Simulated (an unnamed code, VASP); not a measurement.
# Cross-check of K2PdC2 (P-3m1) between VASP and the unnamed code, part 2 of 2

Wanted: the spread between two codes on one cell, functional and k mesh. The cell is taken from a series of runs on this material, whose earlier steps may have relaxed, scaled, displaced or heated it; both programs get it as it stands.

VASP 6.6.1 and the unnamed code.

So far: Set-up; VASP: relaxation of cell and atoms, PBEsol.

## 3. The unnamed code: relaxation of cell and atoms, PBEsol

Level of this step: the unnamed code beside VASP: Kohn-Sham DFT, plane waves, PBEsol (unnamed code).

The unnamed code runs on its default PAW (the set named soft_2) files.

The same cell, functional and mesh now go to the unnamed code.

Input file input.yaml:

```yaml
crystal:
  lattice:
    - [5.1181841, 0.0, 0.0]
    - [-2.559092, 4.4324774, 0.0]
    - [0.0, 0.0, 5.2581372]
  atoms:
    - { symbol: K, position: [0.66666667, 0.33333333, 0.72019821] }
    - { symbol: K, position: [0.33333333, 0.66666667, 0.27980179] }
    - { symbol: Pd, position: [0.0, 0.0, 0.0] }
    - { symbol: C, position: [0.0, 0.0, 0.62019678] }
    - { symbol: C, position: [0.0, 0.0, 0.37980322] }
basis:
  ecutwfc: 420
  xc_grid: 2
hamiltonian:
  xc: pbesol
kpoints:
  mp_grid: { grid: [6, 6, 5] }
scf:
  occupations: { method: fixed }
  max_iter: 100
relax:
  f_tol: 0.005
  max_steps: 60
  cell: {}
output:
  forces: true
  stress: true
checkpoint:
  write: "../cell.run"
  compress: false
  write_wavefunctions: false
  write_every: 100000
```

Launch:

```bash
dft run input.yaml --threads 4 --pin off --max-ram 6594MiB --backend cpu --events-out ev --progress --plain --runs-dir out
```

Numbers of over 12 decimals in the logs are rounded to 6 here.

What it wrote:

```text
Engine: dft, aarch64-unknown-linux-gnu
Pseudopotentials: kind: paw
Pseudopotential: K, paw, valence charge 9, recommended cutoff 420 eV (normal), K.paw
Pseudopotential: Pd, paw, valence charge 18, recommended cutoff 420 eV (normal), Pd.paw
Pseudopotential: C, paw, valence charge 4, recommended cutoff 420 eV (normal), C.paw
Functional definition: PBEsol
  exchange = pbesol_x
  correlation = pbesol_c
Crystal: 5 atoms, lattice volume = 119.287 Å³
Basis set: ecut = 420 eV, 2375 PW (Γ), exchange–correlation on 72×72×72 points (8 copies of the dense FFT grid, shifted against one another)
Bands: 27, of which v1, the nominal top of the filled ones, is band 22 counted from 1 (21 counted from 0)
Symmetry: 12 space group operations
Space group: P-3m1 (ITA 164), of the structure as read, at distance tolerance 4.9e-5 Å
k-points: 27 of 180
Non-local potential: K, projectors of the file, l = 0: 3, l = 1: 2, l = 2: 2
Non-local potential: Pd, projectors of the file, l = 0: 2, l = 1: 2, l = 2: 2, l = 3: 1
Non-local potential: C, projectors of the file, l = 0: 2, l = 1: 2, l = 2: 1
PAW form: soft (Blöchl's): semilocal exchange-correlation on the pseudo side does not see the compensation charge
PAW frozen core: K, regenerated for the run's functional, and the local potential with it (the file was generated under x = pbe(κ = 0.804, μ = 0.219515), c = pbe(β = 0.066725))
PAW frozen core: Pd, regenerated for the run's functional, and the local potential with it (the file was generated under x = pbe(κ = 0.804, μ = 0.219515), c = pbe(β = 0.066725))
PAW frozen core: C, regenerated for the run's functional, and the local potential with it (the file was generated under x = pbe(κ = 0.804, μ = 0.219515), c = pbe(β = 0.066725))
PAW one-centre angular grid: K, 110 points (default); XC on 64 Gauss nodes
PAW one-centre angular grid: Pd, 590 points (default); XC on 64 Gauss nodes
PAW one-centre angular grid: C, 110 points (default); XC on 64 Gauss nodes
Initial density: superposition of atomic densities (neutral atoms: chi_scale 0, normalization atom), corrected by the library's trained network
Initial wavefunctions: pseudopotential atomic-orbital guess
Functional: x = pbesol(κ = 0.804, μ = 0.123457), c = pbesol(β = 0.046)
SCF iter   1: F=—  HF=-10431.811190 eV  |F-HF|=—  |Δ(HF+E_count)|=         —  Δρ=5.83e-3  dr2=6.03e-2  ethr=1.77e-3  ⟨swp⟩=5.0  Hψ=2753  notcnv=0  defer=76
preconditioner: auto → Resta (q_TF=auto, 2.310 Å⁻¹)  ε∞=3.9  [insulator: Δε(μ)=1.670 eV  Ē_g=11.222 eV  n_scr=20 (ndim 8)  ℏωp=19.2 eV  f_vac=0.154  ε∞_Penn≈3.9]
SCF iter   2: F=—  HF=-10431.798713 eV  |F-HF|=—  |Δ(HF+E_count)|=   1.25e-2  Δρ=2.49e-3  dr2=8.39e-3  ethr=1.37e-4  ⟨swp⟩=2.0  Hψ=1212  notcnv=0  defer=80
SCF iter   3: F=—  HF=-10431.797620 eV  |F-HF|=—  |Δ(HF+E_count)|=   1.09e-3  Δρ=1.16e-3  dr2=2.16e-3  ethr=1.91e-5  ⟨swp⟩=2.0  Hψ=1000  notcnv=0  defer=53
automatic band count: iteration 3 solves 26 bands in place of 27: the levels show a gap, and the empty bands left out lie too high to hold charge; the band table lists the bands solved (type scf.n_extra_bands for more)
SCF iter   4: F=—  HF=-10431.797382 eV  |F-HF|=—  |Δ(HF+E_count)|=   2.38e-4  Δρ=4.15e-4  dr2=1.66e-4  ethr=4.91e-6  ⟨swp⟩=2.0  Hψ=897  notcnv=0  defer=53
SCF iter   5: F=—  HF=-10431.797434 eV  |F-HF|=—  |Δ(HF+E_count)|=   5.20e-5  Δρ=7.52e-5  dr2=8.28e-6  ethr=3.78e-7  ⟨swp⟩=2.6  Hψ=1140  notcnv=0  defer=34
SCF iter   6: F=—  HF=-10431.797409 eV  |F-HF|=—  |Δ(HF+E_count)|=   2.47e-5  Δρ=2.26e-5  dr2=1.12e-6  ethr=1.88e-8  ⟨swp⟩=2.1  Hψ=977  notcnv=0  defer=3
SCF iter   7: F=-10431.797410 eV  HF=-10431.797410 eV  |F-HF|=9.26e-8  |Δ(HF+E_count)|=   1.13e-6  Δρ=5.12e-6  dr2=3.79e-8  ethr=2.27e-10  ⟨swp⟩=3.0  Hψ=2850  notcnv=0
SCF 1 converged in 7 iterations: F = -10431.797410 eV  dr2 = 3.79e-8
  greatest PAW one-centre occupation: 0.999 electrons in one spin orbital (limit 2), on the Pd atom at site 2 (counted from 0), in its partial waves of l = 0
relax step   1: F+E_penalty+E_count = -10431.79741022 eV  Δ(F+E_penalty+E_count) = +0.000e0 eV  max|allowed force component| = 6.387e-1 eV/Å  Δτ_max = 0.0000 Å  P = -0.607 GPa  Ω = 119.287 Å³  (7 SCF iters, dr2 threshold 1.00e-7 eV, accepted)
[...]
relax step   2: F+E_penalty+E_count = -10431.80623805 eV  Δ(F+E_penalty+E_count) = -8.828e-3 eV  max|allowed force component| = 1.809e-1 eV/Å  Δτ_max = 0.0048 Å  P = -0.138 GPa  Ω = 117.452 Å³  energy of the carried Pulay correction = +1.103e-3 eV  (6 SCF iters, dr2 threshold 5.00e-7 eV, accepted)
[...]
relax step   3: F+E_penalty+E_count = -10431.80714115 eV  Δ(F+E_penalty+E_count) = -9.031e-4 eV  max|allowed force component| = 1.677e-2 eV/Å  Δτ_max = 0.0069 Å  P = +0.019 GPa  Ω = 117.066 Å³  energy of the carried Pulay correction = +1.337e-3 eV  (5 SCF iters, dr2 threshold 5.00e-7 eV, accepted)
[...]
relax step   4: F+E_penalty+E_count = -10431.80710342 eV  Δ(F+E_penalty+E_count) = +3.773e-5 eV  max|allowed force component| = 1.965e-4 eV/Å  Δτ_max = 0.0001 Å  P = +0.002 GPa  Ω = 117.143 Å³  energy of the carried Pulay correction = +1.290e-3 eV  (5 SCF iters, dr2 threshold 1.76e-8 eV, accepted)
[...]
relax step   5: F+E_penalty+E_count = -10431.80586409 eV  Δ(F+E_penalty+E_count) = +1.239e-3 eV  max|allowed force component| = 9.936e-4 eV/Å  Δτ_max = 0.0000 Å  P = -0.011 GPa  Ω = 117.143 Å³  stress off target by 1.34e-2 GPa  SCF on the basis re-selected at this cell (its energy is not comparable with the rows above)  (6 SCF iters)
basis re-selected at this cell: Δ(F+E_penalty+E_count) = +1.239e-3 eV, ΔP = -0.013 GPa vs the last step (what re-selecting the basis moved, of the pressure what is left beyond the Pulay correction that the steps carried, after the strain that the cell walked since its last selection, with what the two solves' SCF thresholds leave and, on support functions, any second-order correction that the steps lacked; it is no m [...]
SCF converged after 6 iterations
Free energy (F): -10431.805864 eV
Harris-Foulkes:  -10431.805864 eV  (|F-HF|=1.27e-11)
Internal energy: -10431.805864 eV  (E = F + TS)
E sigma→0 (E₀):  -10431.805864 eV
Fermi energy:    4.867580 eV
--- Per-component energies (eV) ---
  E_band       = -582.989239
  E_kinetic    = 1196.897364
  E_local      = -4879.694805  (includes V_loc(G=0)·N_el)
  E_nonlocal   = 301.119782
  E_hartree    = 1927.894703
  E_xc         = -528.447261
  E_vxc        = -654.927757  (∫ρ·V_xc dr)
  E_paw        = -5398.821286  (= ΣΔE_a)
  E_vpaw       = -402.173391  (= ΣTr[D̂ρ^β])
  E_aug_tail   = 0.000214  (compensation charges beyond the density's cutoff)
  E_ewald      = -3051.315072
  E_core_change = 0.560495  (= ΣΔE_core)
  E_smearing   = -0.000000  (= −TS)
  E_closure    = -0.000000  (closes the sum)
  Σ components = -10431.805864   (vs F -10431.805864, Δ=0.00e0)
--- Forces (eV/Å), atoms counted from 1 ---
  atom   1  K     -0.00000000     0.00000000     0.00023246
  atom   2  K      0.00000000    -0.00000000    -0.00023246
  atom   3  Pd    -0.00000000     0.00000000     0.00000000
  atom   4  C      0.00000000    -0.00000000     0.00099358
  atom   5  C     -0.00000000     0.00000000    -0.00099358
  max |Σ_I F_I| component: 9.54e-18 eV/Å
--- Stress (GPa, compression-positive) ---
       -0.010165      -0.000000       0.000000
       -0.000000      -0.010165      -0.000000
        0.000000      -0.000000      -0.013428
  P = ⅓ Tr σ = -0.0113 GPa (-0.113 kbar)
--- Relaxed structure (4 steps of the walk, 4 accepted, 1 SCFs on fresh bases) ---
  F+E_penalty+E_count = -10431.80586409 eV   max|allowed force component| = 9.936e-4 eV/Å   (the final SCF, on the basis selected at the relaxed cell)
  cell:  # Å, volume = 117.1430 Å³
    - [5.086938, -2.8691279377100866e-8, -5.8953284117403966e-18]
    - [-2.543469, 4.405418, 3.930218949692411e-18]
    - [-6.056531998454742e-18, 1.1655801721011023e-18, 5.227246]
  atoms:
    - { symbol: K, position: [0.666667, 0.333333, 0.719837] }
    - { symbol: K, position: [0.333333, 0.666667, 0.280163] }
    - { symbol: Pd, position: [0, 0, 0] }
    - { symbol: C, position: [1.1265818757105178e-19, 0, 0.621480] }
    - { symbol: C, position: [-1.1265818757105163e-19, 0, 0.378520] }
```

It took 4.8 s on 4 threads of Arm Neoverse V2, shared host.

Reading the cycles: dr2 is the Hartree energy of the density residual (eV), the measure of convergence; HF is the Harris–Foulkes estimate of the energy, which meets the free energy F at convergence.

## 4. Comparison

Known differences besides the potentials themselves: fixed occupations in the unnamed code, narrow Gaussian smearing in VASP; the data sets hold 44 valence electrons in the unnamed code (on its default PAW (the set named soft_2) files) and 36 in VASP; the cutoff is 420 eV in the unnamed code and 600 eV in VASP; the unnamed code makes its cores anew for this functional, VASP keeps those of its PBE data sets; the unnamed code adds a Pulay correction to the stress that steers its cell, VASP none. Total energies have different zeros and are not compared.

Both answers:

```
                                         quantity  unnamed   VASP  difference
                                      volume (Å³)  117.14  117.26     -0.10 %
edge a after relaxation, in the typed setting (Å)   5.087   5.091     -0.08 %
edge c after relaxation, in the typed setting (Å)   5.227   5.224     +0.06 %
```

## 5. Summary of results

```
difference in volume (relaxation of cell and atoms, PBEsol) : -0.100 %
```

**Reading.** The difference in volume is -0.100 % (relaxation of cell and atoms, PBEsol), within the 1.2 % picked in this series as the mark of a large difference, as far as the stopping tolerances let one tell. The data sets hold unlike numbers of valence electrons (44 in the unnamed code and 36 in VASP), so part of the differences may come from the potentials. Such differences can come from data sets, numerical settings and the points named under the comparisons, not from the functional's error against experiment.

[Lines on the potential files, build, host, timing and source positions are cut from VASP's logs without a mark.]

[Logs are printed without paths, hosts, clocks, repeated set-up lines and the standing remarks that a program may print on its own settings, such as how far it seeks lower states.]

[Hosts, paths, dates, database ids (printed as entryN), source tags and the programs' standing remarks are cut or masked in the printed files.]

[VASP runs that did not converge can be left out without a line of their own.]
